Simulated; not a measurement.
# Two runs on LiPd

The cell comes from COD entry 1523155, which wasn't checked; take it as a given geometry. The listed cell was then made from it by scaling, straining or moving an atom.

First run: DFT, PBEsol, PAW with the program's default frozen-core files, scalar-relativistic.

Command: `dft run input.yaml --threads 1 --pin off --max-ram 2048MiB --backend cpu --events-out ev --progress --plain --runs-dir out` The run took 22 s on 1 thread of Arm Neoverse V2, on a shared host, peak memory 0.38 GiB.

```yaml
crystal:
  lattice:
    - [2.8037160182, 0.0, 0.0]
    - [-1.4018580091, 2.4280892968, 0.0]
    - [0.0, 0.0, 4.1849562334]
  atoms:
    - { symbol: Li, position: [0.0, 0.0, 0.0] }
    - { symbol: Pd, position: [0.3333333333, 0.6666666667, 0.5] }
kpoints:
  mp_grid: { grid: [14, 14, 8] }
scf:
  occupations: { method: fermi_dirac, width: 0.05 }
hamiltonian:
  xc: pbesol
  pseudopotentials: { kind: paw }
output:
  forces: true
  stress: true
  efg: { contact_densities: true }
relax:
  f_tol: 0.005
  max_steps: 80
  cell: {}
```

Result: converged; relaxed volume 13.496 Å³/atom; 36 SCF iterations in all.

Spin polarisation is left out, and whether a magnetic state lies lower isn't shown here.

The input is then changed:

```diff
@@ -8,5 +8,5 @@
     - { symbol: Pd, position: [0.3333333333, 0.6666666667, 0.5] }
 kpoints:
-  mp_grid: { grid: [14, 14, 8] }
+  mp_grid: { grid: [18, 18, 10] }
 scf:
   occupations: { method: fermi_dirac, width: 0.05 }
```

What does the second run give?

It converged; energy at zero smearing +5.5 meV/atom from the first run; relaxed volume 13.495 Å³/atom; 36 SCF iterations in all.
